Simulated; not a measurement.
# What moves the field gradients of ZnH2SO5?

Cell of run 1: a computed structure from the Materials Project (it need not be an observed phase).

Space group C2/c (No. 15); a = 6.9024, b = 7.7771, c = 7.6221 Å, β = 115.34°.

| site | Wyckoff | site symmetry | x | y | z |
| --- | --- | --- | --- | --- | --- |
| Zn | 4d | -1 | 0.2500 | 0.2500 | 0.5000 |
| H | 8f | 1 | 0.4123 | 0.0417 | 0.7960 |
| S | 4e | 2 | 0.5000 | 0.5944 | 0.7500 |
| O9 | 8f | 1 | 0.4780 | 0.7044 | 0.8991 |
| O13 | 8f | 1 | 0.8048 | 0.9828 | 0.6584 |
| O17 | 4e | 2 | 0.5000 | 0.1158 | 0.7500 |

One atom of each set is listed; the run and its k-mesh use a cell of 18 atoms with edges of 5.20, 5.20, 7.62 Å.

All runs are DFT with the program (plane waves and PAW, scalar-relativistic unless spin–orbit coupling is named, Γ-centred meshes, Fermi–Dirac smearing where given) in this cell.

Run 1: PBE, atoms as given; 420 eV, 5×5×4 k-points, smearing 0.02 eV.
Run 2: r2SCAN, atoms as given; 500 eV, 5×5×4 k-points, smearing 0.02 eV.
Run 3: PBE, gradients read without the response of the cores, atoms as given; 420 eV, 5×5×4 k-points, smearing 0.02 eV.

```tsv
run	O9 V_zz (η)	O13 V_zz (η)	O17 V_zz (η)
1	14.42 (0.18)	14.15 (0.30)	9.55 (0.85)
2	14.79 (0.17)	14.59 (0.28)	9.90 (0.89)
3	?	?	?
```

V_zz in 10²¹ V/m²; 3 of the 6 sets of like atoms are followed.

(1) Estimate the row of run 3.

Results:

(1) O9: 14.85 (0.18); O13: 14.57 (0.30); O17: 9.81 (0.85). It lies nearest to run 2, from whose tensors on these sites it differs by 0.28 at most (largest principal value of the difference, on O17). Taken one at a time, the functional (r2SCAN with its higher cutoff) moves the tensors on these sites by up to 0.52 (largest principal value of the change, on O17), the response of the cores by 0.43 (O9).

In runs 1, 2, 3 the atoms aren't at the calculated equilibrium (largest force 0.28, 0.54, 0.28 eV/Å).

Run times: 3 timed runs behind this (inputs of 18 atoms) needed 38 to 77 s of wall time each, on one thread of Arm Neoverse V1. Launch command: `dft run input.yaml --threads 1 --pin off --max-ram 2560MiB --backend cpu --events-out ev --progress --plain --runs-dir out`. The hosts were shared with other jobs. The program was a development build.
